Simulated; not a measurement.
**P2W: what symmetry allows forces and stress to be**

```xyz
6
Lattice="4.4215 -1.7251 0.0197 4.4215 1.7251 0.0197 -3.7790 0.0000 6.6055" Properties=species:S:1:pos:R:3 pbc="T T T"
P     1.0818    0.0000    0.2050
P     3.8011    0.0000    6.3838
P     3.5288    0.0000    2.6747
P     1.3454    0.0000    4.2234
W     6.7356    0.0000    2.0477
W    -1.3005    0.0000    4.4001
```

These are results of DFT PBEsol, scalar-relativistic, plane waves, PAW, not measurements.

Plane waves to 420 eV, a k mesh through Γ of 12×12×6 on the computed 6-atom cell and Gaussian smearing (0.10 eV); no spin polarisation.

This distorted cell has space group Cm, with 2 operations.

**Question.** Without a calculation: in which directions can each atom feel a force?

**Answer.** A force must be left unchanged by every operation that keeps its atom in place, so it lies in the space that those operations leave fixed. Atoms that the group maps onto each other feel forces of one size.
```tsv
atom	site symmetry	operations at the site	equivalent to atom	allowed force (Cartesian)
P1	m	2	1	in the plane normal to (0.00, 1.00, 0.00)
P2	m	2	2	in the plane normal to (0.00, 1.00, 0.00)
P3	m	2	3	in the plane normal to (0.00, 1.00, 0.00)
P4	m	2	4	in the plane normal to (0.00, 1.00, 0.00)
W5	m	2	5	in the plane normal to (0.00, 1.00, 0.00)
W6	m	2	6	in the plane normal to (0.00, 1.00, 0.00)
```

That leaves 12 independent force components of 18, tied by 2 conditions that the forces sum to zero, so 10 remain. A relaxation in this cell that keeps the symmetry moves the atoms in these directions alone.

**Question.** And the stress tensor?

**Answer.** It must be invariant under the point group, which leaves 4 independent components: yz, xy vanish.

**Question.** Do the computed values obey this?

**Answer.** Yes. Forces (eV/Å):
```
P1   0.546  0.000 -0.381
P2   0.922  0.000 -0.307
P3   4.722  0.000  0.510
P4  -0.343  0.000 -1.286
W5  -6.618  0.000 -3.605
W6   0.772  0.000  5.070
```

Stress (GPa, compression positive, xx yy zz yz xz xy): -5.23 -1.94 -2.93 0.00 5.74 0.00. The program imposes the same operations on density, forces and stress, so this confirms the analysis and is no independent test of the calculation.

Spin–orbit coupling is left out, which can shift energies with elements as heavy as these.

Run time: the PBEsol single point behind this (6 atoms in its input) needed 60 s of wall time on one thread (processor not recorded). The program was a development build.
